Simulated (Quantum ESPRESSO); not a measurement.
## CdO under changes of volume

One of the cells (16.468 Å³/atom); the others are scaled copies at fixed shape and fractional positions:

```
Cd O
1.0
     3.64389    0.00000    0.00000
    -1.82195    3.15571    0.00000
     0.00000    0.00000    5.72849
Cd O
2 2
Direct
  0.33333 0.66667 0.99866
  0.66667 0.33333 0.49866
  0.33333 0.66667 0.38624
  0.66667 0.33333 0.88624
```

Measurements of this composition are mostly on another form, of space group No. 225.

| Item | Value |
| --- | --- |
| Program | Quantum ESPRESSO 7.5 |
| Functional | PBEsol |
| Potentials or basis | GBRV 1.5 PBEsol |
| Cutoff | 612 eV |
| Density cutoff | 4898 eV |
| k mesh | 8 × 8 × 5 |
| Occupations | fermi-dirac, width 0.05 eV |
| Spin | no spin polarisation |

| volume (Å³/atom) | energy over the lowest point (meV/atom) | pressure (GPa) |
| --- | --- | --- |
| 15.480 | ? | ? |
| 15.809 | 3.88 | 3.0 |
| 16.139 | 0.00 | 0.7 |
| 16.468 | 0.69 | -1.4 |
| 16.797 | 5.44 | -3.3 |
| 17.127 | 13.82 | -5.0 |
| 17.456 | 25.43 | -6.4 |

Question: What does the run at 15.480 Å³/atom give?

Answer: Energy over the lowest point 12.89 meV/atom; pressure 5.6 GPa.

Worked out: A Birch-Murnaghan fit of order 3 (a polynomial in V^(-2/3)) to the other rows has its minimum at 16.25 Å³/atom with B0 = V·E''(V) = 105 GPa and B' = 4.6 at fixed shape and positions, which overstates the stiffness. It gives 12.85 meV/atom at 15.480 Å³/atom, against the run's 12.89, and -dE/dV = 5.7 GPa, against 5.6.

Energies are extrapolated to zero smearing.

Cost: 7 timed runs behind this (PBEsol single point; inputs of 4 atoms) took 19 to 21 s of wall time each (median 20 s), on 2 MPI ranks of Arm Neoverse V1. Launch command: `OMP_NUM_THREADS=1 mpirun -n 2 pw.x -nk 2 -in pw.in > pw.out`. The hosts were shared, so the times are rough.
